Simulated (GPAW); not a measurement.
ZrC: equation of state with r2SCAN+D4

ZrC:

```
CELL_PARAMETERS angstrom
3.34462 0.00000 0.00000
1.67231 2.89652 0.00000
1.67231 0.96551 2.73087
ATOMIC_POSITIONS crystal
Zr 0.50000 0.50000 0.50000
C 0.00000 0.00000 0.00000
```

```json
{
 "Program": "GPAW 26.7.0",
 "Task": "equation of state",
 "Functional": "r2SCAN",
 "Dispersion": "D4",
 "Potentials or basis": "GPAW PAW data sets (gpaw-data 1.2.1)",
 "Cutoff": "800 eV",
 "Basis": "pw",
 "k mesh": "8 × 8 × 8",
 "Occupations": "fermi-dirac, width 0.05 eV",
 "Spin": "no spin polarisation"
}
```

| Property | Result |
| --- | --- |
| Equilibrium volume | 12.99 Å³/atom (rough: see the caveat) |
| Bulk modulus | 231 GPa (rough) |

Energy against volume, from the lowest point:
| volume (Å³/atom) | energy (meV/atom) |
| --- | --- |
| 12.434 | 18.43 |
| 12.699 | 4.87 |
| 12.963 | 0.00 |
| 13.228 | 3.01 |
| 13.493 | 13.11 |
| 13.757 | 29.64 |
| 14.022 | 51.98 |

Wall time 5 min on 1 thread of Arm Neoverse V2 (shared host), peak memory 0.79 GiB.

Caveat: the PAW data sets were made with another functional, which shifts forces and pressure a little.
